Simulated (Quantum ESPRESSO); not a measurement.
BaC2:

```
CELL_PARAMETERS angstrom
-2.20352 2.20352 3.63449
2.20352 -2.20352 3.63449
2.20352 2.20352 -3.63449
ATOMIC_POSITIONS crystal
Ba 0.00000 0.00000 0.00000
C 0.41299 0.41299 0.00000
C 0.58701 0.58701 0.00000
```

The cell comes from a database or a generator and needn't be the stable form of this composition.

Base run:

| Item | Value |
| --- | --- |
| Program | Quantum ESPRESSO 7.5 |
| Functional | LDA |
| Potentials or basis | GBRV 1.5 LDA |
| Cutoff | 612 eV |
| Density cutoff | 4898 eV |
| k mesh | 6 × 6 × 6, shifted |
| Occupations | fermi-dirac, width 0.05 eV |
| Spin | no spin polarisation |

Its results: pressure -3.9 GPa; largest force 0.465 eV/Å; electronic dielectric tensor (diagonal) 3.36, 3.36, 3.85.

Q: The run is repeated on the same cell with these changes: functional from LDA to PBEsol; potentials or basis from GBRV 1.5 LDA to GBRV 1.5 PBEsol. What comes out?

A: Pressure -1.9 GPa; largest force 0.173 eV/Å; electronic dielectric tensor (diagonal) 3.34, 3.34, 3.85.

Caveats: the cell is more than 3 GPa from zero pressure, which shifts response properties (some runs).

Run times: of two timed runs behind this (inputs of 3 atoms), the shorter took 4.5 min of wall time and the longer 4.7 min, on one thread of AMD EPYC 7R43 (Zen 3) or Arm Neoverse V1. The hosts were shared with other jobs, which can slow a run.
